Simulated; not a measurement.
## FeSi2: experiment and calculation

**Experimental background.**

A printed reference work, monograph reports, for a bulk crystal of FeSi2: lattice constant a 2.69 Å; lattice constant c 5.14 Å.

How close the calculation comes is told below.

These are results of DFT r2SCAN, scalar-relativistic, plane waves, PAW, not measurements.

Cutoff 500 eV; k points 16×16×8 on the computed 3-atom cell (Γ-centred); Gaussian smearing, width 0.10 eV; collinear spin from starting moments 0.18 0 0 μB.

Relaxed structure, symmetry kept:

```xyz
3
Lattice="2.6824 0.0000 0.0000 0.0000 2.6824 0.0000 0.0000 0.0000 5.1040" Properties=species:S:1:pos:R:3 pbc="T T T"
Fe    0.0000    0.0000    0.0000
Si    1.3412    1.3412    1.3833
Si    1.3412    1.3412    3.7207
```

```
Space group                                                       : P4/mmm (No. 123)
Volume per atom                                                   : 12.24 Å³
Formation energy from the elements' standard states (uncorrected) : -0.213 eV/atom
Generalised Kohn–Sham band gap                                    : none (metal)
Density of states at the Fermi level                              : 1.13 states/eV per cell
Löwdin character within 0.5 eV of the Fermi level                 : Fe 3d 71 %, Si 3p 22 %, unprojected 4 %
Bader charges (e)                                                 : Fe (1 in the cell) -0.55, Si (2 in the cell) 0.27
Total moment                                                      : 0.13 μB per cell
Site moments (μB; atoms counted from 1 over the whole cell)       : Fe (atom 1) 0.16
```

The state reached may not be the lowest one.

Only this magnetic start was tried.

A measured lattice constant a of FeSi2 is 2.69 Å (a printed reference work, monograph); the calculated 2.682 Å misses it by -0.3 %. The measured value has few digits, which limits the comparison. Against the measured lattice constant c of FeSi2, 5.14 Å (a printed reference work, monograph), the calculated 5.104 Å is off by -0.7 %. The calculation is for 0 K without zero-point motion.

Cost: 1 run of about 3.9 core-minutes, on Intel Xeon Processor @ 2.50GHz (Skylake/Cascade Lake) (shared hosts).